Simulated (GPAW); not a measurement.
The system is Al3Cu2.

```xyz
5
Lattice="4.0920 0.0000 0.0000 -2.0460 3.5437 0.0000 0.0000 0.0000 4.9928" Properties=species:S:1:pos:R:3 pbc="T T T"
Cu    2.0460    1.1812    0.8013
Cu    0.0000    2.3625    4.1915
Al    2.0460    1.1812    3.2457
Al    0.0000    2.3625    1.7471
Al    0.0000    0.0000    0.0000
```

The cell comes from a database or a generator and needn't be the stable form of this composition.

| Quantity | Value |
| --- | --- |
| Program | GPAW 26.7.0 |
| Task | relaxation of cell and atoms |
| Functional | PBEsol |
| Dispersion | D3(BJ) |
| Potentials or basis | PAW data sets generated in the run's folder for this functional |
| Cutoff | 600 eV |
| Basis | pw |
| k mesh | 6 × 6 × 4 |
| Occupations | fermi-dirac, width 0.05 eV |
| Spin | no spin polarisation |

At the start: pressure -3.4 GPa; volume 14.48 Å³/atom.

Question: How do energy, volume and symmetry change on relaxing?

Answer: Over 6 steps the energy falls by 4.9 meV/atom and the volume is 14.06 Å³/atom (-2.9 %); space group P-3m1 (No. 164, to 0.05 Å).

The path:
```
step  energy change (eV)  largest force (eV/Å)  pressure (GPa)  volume (Å³)
   1              0.0000                0.0508           -3.36        72.40
   2             -0.0040                0.0451           -3.09        72.21
   3             -0.0244                0.0439            0.19        70.17
   4             -0.0245                0.0337            0.02        70.26
   5             -0.0245                0.0202           -0.03        70.29
   6             -0.0245                0.0058           -0.03        70.28
```

Final structure:
```
CELL_PARAMETERS angstrom
4.04557 0.00000 0.00000
-2.02278 3.50357 0.00000
0.00000 0.00000 4.95875
ATOMIC_POSITIONS crystal
Cu 0.66667 0.33333 0.15909
Cu 0.33333 0.66667 0.84091
Al 0.66667 0.33333 0.64912
Al 0.33333 0.66667 0.35088
Al 0.00000 0.00000 0.00000
```

Caveat: with this Cu data set, volumes or pressures lay over 1.5 % or 2 GPa off other programs in two to four cells of ten; the real-space grid changes only in steps as the cell moves; pairwise dispersion overbinds metals, which lowers pressure and volume.

The PBEsol+D3(BJ) cell relaxation behind this (5 atoms in its input) needed 2.8 min (wall time) on one thread of Arm Neoverse V2. The host was shared with other jobs.
